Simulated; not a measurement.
Runs of the program on LaBi. Symmetry: Fm-3m, No. 225, cubic system. The conventional cell has a = 6.565 Å, b = 6.565 Å, c = 6.565 Å, α = 90.00°, β = 90.00°, γ = 90.00°. Bi (site symmetry m-3m) is surrounded by 6 La at 3.28 Å. La (site symmetry m-3m) is surrounded by 6 Bi at 3.28 Å.

| task | level | cell | k mesh | cutoff (eV) | smearing | gap on the mesh (eV) | pressure (GPa) | relaxed volume (Å³/atom) |
| --- | --- | --- | --- | --- | --- | --- | --- | --- |
| single point | RPBE | as given | 7 × 7 × 7 | 164 | gaussian 0.02 eV | none | (b) | - |
| relaxation of cell and atoms | RPBE+D3(BJ) | relaxed | 7 × 7 × 7 | - | fermi-dirac 0.05 eV | - | 0.0 | 27.37 |
| phonons | PBEsol | as given | 5 × 5 × 5 | 176 | fermi-dirac 0.05 eV | none | - | - |
| relaxation of cell and atoms | BLYP | relaxed | 7 × 7 × 7 | - | fermi-dirac 0.05 eV | - | 0.0 | 39.17 |
| relaxation of cell and atoms | revPBE | relaxed | 7 × 7 × 7 | - | fermi-dirac 0.05 eV | - | 0.0 | 37.76 |
| relaxation of cell and atoms | BLYP+D4 | relaxed | 7 × 7 × 7 | - | fermi-dirac 0.05 eV | - | 0.0 | (a) |

Alike in all rows: potentials or basis all-electron LAPW, scalar-relativistic; no spin polarisation; basis error allowed 0.001 eV/atom.

Q: Fill in the values left out.

A: (a) 36.73; (b) 3.7.

Caveats: spin-orbit coupling is left out, which moves the levels of the heavy elements; the volume moved by over 15 % (some runs); the volume moved by -23 % from the deposited cell, more than functionals usually miss (some runs); the k mesh is thin for a metal, which can move the energy by tens of meV per atom (some runs); a metal's response needs a denser mesh (some runs); the volume moved by +11 % from the deposited cell, more than functionals usually miss (some runs).

A k mesh can miss the band edges, and the runs leave out spin-orbit coupling on Bi, La.

A gap of «none» marks a metal or a gap under the smearing width.

Runs at the PBE level aren't shown here.

Wall time of the runs: RPBE single point (2 atoms), 4.6 s; PBEsol phonon run, 16 s; revPBE cell relaxation (2 atoms), 18 s; BLYP+D4 cell relaxation (2 atoms), 18 s; BLYP cell relaxation (2 atoms), 19 s; RPBE+D3(BJ) cell relaxation (2 atoms), 24 s. They ran on 2 threads of Arm Neoverse V1. Launch command: `dft run input.yaml --threads 2 --pin off --max-ram 6144MiB --backend cpu --events-out ev --progress --plain --runs-dir out`. This isn't a like-for-like benchmark. The hosts were shared, so the times are rough. The program was a development build.
